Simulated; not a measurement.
# Li3ClO (Cmmm): further runs, part 2 of 2

## (4) Relaxation of the atoms, PBE (strained by +2 %)

input.yaml reads:

```yaml
crystal:
  lattice:
    - [3.908337, 0.03908337, 0.0]
    - [0.03908337, 3.908337, 0.0]
    - [0.0, 0.0, 3.908337]
  atoms:
    - { symbol: Cl, position: [0.0, 0.0, 0.0] }
    - { symbol: O, position: [0.5, 0.5, 0.5] }
    - { symbol: Li, position: [0.5, 0.5, 0.0] }
    - { symbol: Li, position: [0.5, 0.0, 0.5] }
    - { symbol: Li, position: [0.0, 0.5, 0.5] }
hamiltonian:
  xc: pbe
  pseudopotentials: { kind: paw }
kpoints:
  mp_grid: { grid: [5, 5, 5] }
scf:
  occupations: { method: fermi_dirac, width: 0.05 }
output:
  forces: true
  stress: true
  eigenvalues: true
relax:
  f_tol: 0.01
  max_steps: 40
```

Potentials or basis: built-in PAW.

The run is started by

```
dft run input.yaml --threads 2 --pin off --max-ram 5632MiB --backend cpu --events-out ev --progress --plain --runs-dir out
```

Log:

```text
Warning: output.stress: scf.convergence.dr2_threshold = 1e-7 eV (the SCF's general default) is looser than the 5e-10 eV advised for a printed stress (1e-10 eV for each atom of the cell: 5). What an SCF threshold leaves in a stress goes as its square root, and in the free energy as the threshold itself, and one threshold admits the most on a small cell: of the crystals measured, under no hybrid functional and no lock of the moments, on runs that ended without the residual-converged pass, on stresses that held no estimate of that error, the worst erred by over 100 MPa in a component at 1e-7 eV an atom and by under 5 at 1e-10. Every solve of this run answers to scf.convergence.dr2_threshold, and the tensor of one is reported: a single SCF on the reported geometry and on this run's grids (its basis.xc_grid and basis.ecutrho_ratio typed), with scf.convergence.dr2_threshold at 5e-10 eV or tighter, prints it and tightens no other solve. Else set scf.convergence.dr2_threshold to 5e-10 eV or tighter. The threshold is an SCF's pass mark: one that does not reach it within its budget of iterations ends unconverged, or closes short of it on a stop that the run arms, and scf.convergence.dr2_threshold's page says what that costs each kind of run
Warning: RAYON_NUM_THREADS=2 ignored (pool sized by the plan → 2); use --threads N
Engine: dft, aarch64-unknown-linux-gnu
Pseudopotentials: kind: paw
Pseudopotential: Cl, paw, valence charge 7, recommended cutoff 420 eV (normal), Cl.paw
Pseudopotential: O, paw, valence charge 6, recommended cutoff 420 eV (normal), O.paw
Pseudopotential: Li, paw, valence charge 3, recommended cutoff 420 eV (normal), Li.paw
Functional definition: PBE
  parameter kappa = 0.804
  parameter beta = 0.06672455060314922
  exchange = pbe_x(kappa = kappa, mu = beta*pi^2/3)
  correlation = pbe_c(beta = beta)
Crystal: 5 atoms, lattice volume = 59.694 Å³
Basis set: ecut = 420 eV, 1193 PW (Γ), exchange–correlation on 54×54×54 points (8 copies of the dense FFT grid, shifted against one another)
Bands: 16, of which v1, the nominal top of the filled ones, is band 11 counted from 1 (10 counted from 0)
Symmetry: 8 space group operations
Space group: Cmmm (ITA 65), of the structure as read, at distance tolerance 3.9e-5 Å
k-points: 27 of 125
Non-local potential: Cl, projectors of the file, l = 0: 2, l = 1: 2, l = 2: 2
Non-local potential: O, projectors of the file, l = 0: 2, l = 1: 2, l = 2: 1
Non-local potential: Li, projectors of the file, l = 0: 3, l = 1: 2, l = 2: 1
PAW form: soft (Blöchl's): semilocal exchange-correlation on the pseudo side does not see the compensation charge
PAW one-centre angular grid: Cl, 110 points (default); XC on 64 Gauss nodes
PAW one-centre angular grid: O, 110 points (default); XC on 64 Gauss nodes
PAW one-centre angular grid: Li, 110 points (default); XC on 64 Gauss nodes
Initial density: superposition of atomic densities (neutral atoms: chi_scale 0, normalization atom), corrected by the library's trained network
Initial wavefunctions: pseudopotential atomic-orbital guess
Functional: x = pbe(κ = 0.804, μ = 0.2195149727645171), c = pbe(β = 0.06672455060314922)
SCF iter   1: F=—  HF=-2267.619777 eV  |F-HF|=—  |Δ(HF+E_count)|=         —  Δρ=1.16e-3  dr2=9.62e-4  ethr=1.77e-3  ⟨swp⟩=5.8  Hψ=2239  notcnv=0
preconditioner: auto → Resta (q_TF=auto, 2.310 Å⁻¹)  ε∞=3.2  [insulator: Δε(μ)=4.733 eV  Ē_g=12.938 eV  σ=0.050 eV  W_gap=1.00  n_scr=18 (ndim 8)  ℏωp=19.2 eV  f_vac=0.000  D(μ)=0.00/eV (n_scr^D=0)  ε∞_Penn≈3.2]
SCF iter   2: F=—  HF=-2267.618999 eV  |F-HF|=—  |Δ(HF+E_count)|=   7.78e-4  Δρ=3.06e-4  dr2=2.46e-5  ethr=4.37e-6  ⟨swp⟩=2.3  Hψ=845  notcnv=0
SCF iter   3: F=—  HF=-2267.619343 eV  |F-HF|=—  |Δ(HF+E_count)|=   3.43e-4  Δρ=1.60e-4  dr2=7.55e-6  ethr=1.12e-7  ⟨swp⟩=2.0  Hψ=702  notcnv=0
SCF iter   4: F=—  HF=-2267.619374 eV  |F-HF|=—  |Δ(HF+E_count)|=   3.07e-5  Δρ=3.81e-5  dr2=5.33e-7  ethr=3.43e-8  ⟨swp⟩=2.0  Hψ=621  notcnv=0
iter 5 did not close the SCF: its close was put off for the readings that it lacked (scf_convergence_deferred on its scf_iter line)
SCF iter   5: F=-2267.619374 eV  HF=-2267.619374 eV  |F-HF|=1.04e-8  |Δ(HF+E_count)|=   2.81e-8  Δρ=1.12e-5  dr2=8.02e-8  ethr=2.42e-9  ⟨swp⟩=2.0  Hψ=620  notcnv=0
SCF iter   6: F=-2267.619374 eV  HF=-2267.619374 eV  |F-HF|=6.00e-9  |Δ(HF+E_count)|=   4.24e-8  Δρ=3.14e-6  dr2=4.80e-9  ethr=3.64e-10  ⟨swp⟩=5.0  Hψ=1806  notcnv=0
SCF 1 converged in 6 iterations: F = -2267.619374 eV  dr2 = 4.80e-9
relax step   1: F+E_penalty+E_count = -2267.61937361 eV  Δ(F+E_penalty+E_count) = +0.000e0 eV  max|allowed force component| = 7.435e-30 eV/Å  Δτ_max = 0.0000 Å  (6 SCF iters, accepted)
SCF converged after 6 iterations
Free energy (F): -2267.619374 eV
Harris-Foulkes:  -2267.619374 eV  (|F-HF|=6.00e-9)
Internal energy: -2267.619374 eV  (E = F + TS)
E sigma→0 (E₀):  -2267.619374 eV
Fermi energy:    5.416822 eV
--- Per-component energies (eV) ---
  E_band       = -275.981886
  E_kinetic    = 405.138258
  E_local      = -937.177189  (includes V_loc(G=0)·N_el)
  E_nonlocal   = -22.944907
  E_hartree    = 305.485446
  E_xc         = -215.887218
  E_vxc        = -261.310310  (∫ρ·V_xc dr)
  E_paw        = -880.479637  (= ΣΔE_a)
  E_vpaw       = -70.662027  (= ΣTr[D̂ρ^β])
  E_aug_tail   = 0.002562  (compensation charges beyond the density's cutoff)
  E_ewald      = -921.756689
  E_smearing   = -0.000000  (= −TS)
  E_closure    = -0.000000  (closes the sum)
  Σ components = -2267.619374   (vs F -2267.619374, Δ=0.00e0)
--- Forces (eV/Å), atoms counted from 1 ---
  atom   1  Cl     0.00000000     0.00000000    -0.00000000
  atom   2  O     -0.00000000     0.00000000     0.00000000
  atom   3  Li     0.00000000     0.00000000     0.00000000
  atom   4  Li     0.00000000    -0.00000000     0.00000000
  atom   5  Li    -0.00000000     0.00000000     0.00000000
  max |Σ_I F_I| component: 1.90e-29 eV/Å
--- Stress (GPa, compression-positive) ---
       -0.860444      -0.877644      -0.000000
       -0.877644      -0.860444       0.000000
       -0.000000       0.000000      -0.857357
  P = ⅓ Tr σ = -0.8594 GPa (-8.594 kbar)
--- Band table (eV; the first three rows and the last of 27) ---
  k-point 0: bands = ["-40.5290", "-40.4654", "-40.4637", "-12.0820", "-11.2230", "0.0063", "0.0371", "0.0687", "2.4491", "2.5077", "2.5634", "7.7419", "10.0044", "10.0056", "14.5069", "14.6900"]
  k-point 1: bands = ["-40.5235", "-40.4687", "-40.4653", "-12.0142", "-11.2995", "-0.1440", "0.1697", "0.2270", "2.2883", "2.3150", "2.4053", "8.3479", "9.8242", "10.8090", "12.9539", "13.1735"]
  k-point 2: bands = ["-40.5112", "-40.4803", "-40.4651", "-11.8597", "-11.4668", "-0.4587", "0.5153", "0.5590", "2.0141", "2.0601", "2.0830", "9.2904", "9.5626", "11.8957", "12.0128", "12.1745"]
  k-point 26: bands = ["-40.4876", "-40.4853", "-40.4811", "-11.9258", "-11.2939", "-0.5528", "-0.5198", "-0.5043", "2.3403", "2.3695", "2.5872", "10.5425", "11.1457", "11.2740", "11.5784", "11.9101"]
--- Relaxed structure (1 steps of the walk, 1 accepted, 0 SCFs on fresh bases) ---
  F+E_penalty+E_count = -2267.61937361 eV   max|allowed force component| = 7.435e-30 eV/Å
  atoms:
    - { symbol: Cl, position: [0.0, 0.0, 0.0] }
    - { symbol: O, position: [0.5, 0.5, 0.5] }
    - { symbol: Li, position: [0.5, 0.5, 0.0] }
    - { symbol: Li, position: [0.49999999999999994, 8.673617379884035e-19, 0.5] }
    - { symbol: Li, position: [8.673617379884035e-19, 0.49999999999999994, 0.5] }
```

Wall time 1.2 s (2 threads of Arm Neoverse V1, shared host); peak memory 0.33 GiB.

What came out:

- Free energy: -2267.6194 eV
- Pressure after relaxing: -0.9 GPa
- Band gap on the k mesh: 4.75 eV, indirect (least direct gap 5.10 eV)

Final structure:
```cif
data_structure
_symmetry_space_group_name_H-M 'P 1'
_symmetry_Int_Tables_number 1
_cell_length_a 3.9085
_cell_length_b 3.9085
_cell_length_c 3.9083
_cell_angle_alpha 90.000
_cell_angle_beta 90.000
_cell_angle_gamma 88.854
_cell_volume 59.69
loop_
_atom_site_label
_atom_site_type_symbol
_atom_site_fract_x
_atom_site_fract_y
_atom_site_fract_z
_atom_site_occupancy
Cl1 Cl 0.00000 0.00000 0.00000 1
O1 O 0.50000 0.50000 0.50000 1
Li1 Li 0.50000 0.50000 0.00000 1
Li2 Li 0.50000 0.00000 0.50000 1
Li3 Li 0.00000 0.50000 0.50000 1
```

Caveat: the relaxation stopped at its first step, so nothing moved; odd divisions of the mesh miss points on the zone boundary, where band edges often lie, so the gap on the mesh can be too wide; the thresholds are loose for stress. A k mesh can miss the band edges.

## (5) Summary

```csv
cell,gap on the mesh (eV),pressure (GPa)
atoms relaxed from: strained by -1 %,4.77,-0.9
atoms relaxed from: strained by +1 %,4.77,-0.9
atoms relaxed from: strained by +2 %,4.75,-0.9
```

Alike in all rows: task relaxation of the atoms; level PBE; potentials or basis built-in PAW; no spin polarisation; k mesh 5 × 5 × 5; cutoff (eV) 420; smearing fermi-dirac 0.05 eV.

Caveats: the relaxation stopped at its first step, so nothing moved; odd divisions of the mesh miss points on the zone boundary, where band edges often lie, so the gap on the mesh can be too wide; the thresholds are loose for stress.

Absolute energies hang on the potentials; compare differences alone.
